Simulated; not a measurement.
A relaxation computed with an electronic-structure code, from input to last step.

```yaml
crystal:
  lattice:
    - [1.5797570613, 0.9120731646, 7.6373278762]
    - [-1.5797570613, 0.9120731646, 7.6373278762]
    - [0.0, -1.8241463292, 7.6373278762]
  atoms:
    - { symbol: Hf, position: [0.7795995523, 0.7795995523, 0.7795995523] }
    - { symbol: Hf, position: [0.2204004477, 0.2204004477, 0.2204004477] }
    - { symbol: Hf, position: [0.0, 0.0, 0.0] }
    - { symbol: "N", position: [0.6112437032, 0.6112437032, 0.6112437032] }
    - { symbol: "N", position: [0.3887562968, 0.3887562968, 0.3887562968] }
basis:
  ecutwfc: 420
kpoints:
  mp_grid: { grid: [12, 12, 12] }
hamiltonian:
  xc: pbe
scf:
  occupations: { method: gaussian, width: 0.1 }
output:
  forces: true
  stress: true
  eigenvalues: true
  write_density: true
  write_potential: true
  elf: true
  volumetric_format: npy
relax:
  adjacent_minimum: "off"
  f_tol: 0.01
  max_steps: 30
  cell: { stress_tol: 0.1, fix: [volume] }
```

```bash
dft run input.yaml --threads 1 --pin off --max-ram 2560MiB --backend cpu --events-out ev --progress --plain --runs-dir out
```

Computed with an electronic-structure code, DFT PBE, scalar-relativistic, plane waves, PAW.

The volume is held at 0.94 times that of the relaxed cell.

Of 5 frames 4 are shown, positions in Å and forces in eV/Å; the SCF threshold varies from step to step. Steps run on the plane waves of an earlier cell, with a Pulay correction in the pressure. The basis is chosen afresh for the last frame, the zero of the energies, and at times for earlier ones too; energy and pressure step there, also at an unchanged geometry. The mark taken_back stands on steps that the optimiser undid.

```xyz
5
Lattice="1.5798 0.9121 7.6373 -1.5798 0.9121 7.6373 0.0000 -1.8241 7.6373" Properties=species:S:1:pos:R:3:forces:R:3 pbc="T T T" step=1 free_energy_over_end_meV_per_atom=0.29 pressure_GPa=14.88
Hf    0.0000    0.0000   17.8622    0.0000    0.0000    0.1387
Hf    0.0000    0.0000    5.0498    0.0000    0.0000   -0.1387
Hf    0.0000    0.0000    0.0000    0.0000    0.0000    0.0000
N     0.0000    0.0000   14.0048    0.0000    0.0000   -0.0745
N     0.0000    0.0000    8.9072    0.0000    0.0000    0.0745
5
Lattice="1.5819 0.9133 7.6166 -1.5819 0.9133 7.6166 0.0000 -1.8266 7.6166" Properties=species:S:1:pos:R:3:forces:R:3 pbc="T T T" step=2 free_energy_over_end_meV_per_atom=2.88 pressure_GPa=14.09 taken_back
Hf    0.0000    0.0000   17.8441    0.0000    0.0000   -0.5046
Hf    0.0000    0.0000    5.0058    0.0000    0.0000    0.5046
Hf    0.0000    0.0000    0.0000    0.0000    0.0000    0.0000
N     0.0000    0.0000   13.9486    0.0000    0.0000    0.1413
N     0.0000    0.0000    8.9014    0.0000    0.0000   -0.1413
5
Lattice="1.5781 0.9111 7.6534 -1.5781 0.9111 7.6534 0.0000 -1.8222 7.6534" Properties=species:S:1:pos:R:3:forces:R:3 pbc="T T T" step=3 free_energy_over_end_meV_per_atom=0.07 pressure_GPa=14.63
Hf    0.0000    0.0000   17.9078    0.0000    0.0000   -0.0129
Hf    0.0000    0.0000    5.0523    0.0000    0.0000    0.0129
Hf    0.0000    0.0000    0.0000    0.0000    0.0000    0.0000
N     0.0000    0.0000   14.0289    0.0000    0.0000   -0.0042
N     0.0000    0.0000    8.9312    0.0000    0.0000    0.0042
5
Lattice="1.5795 0.9119 7.6395 -1.5795 0.9119 7.6395 0.0000 -1.8239 7.6395" Properties=species:S:1:pos:R:3:forces:R:3 pbc="T T T" step=5 free_energy_over_end_meV_per_atom=0.00 pressure_GPa=14.65
Hf    0.0000    0.0000   17.8743    0.0000    0.0000    0.0006
Hf    0.0000    0.0000    5.0441    0.0000    0.0000   -0.0006
Hf    0.0000    0.0000    0.0000    0.0000    0.0000    0.0000
N     0.0000    0.0000   14.0029    0.0000    0.0000    0.0008
N     0.0000    0.0000    8.9155    0.0000    0.0000   -0.0008
```

Time: 110 s on 1 thread of Intel(R) Xeon(R) 6975P-C (Granite Rapids) (shared host), peak memory 0.78 GiB.

Spin–orbit coupling is left out, which can shift energies with elements as heavy as these.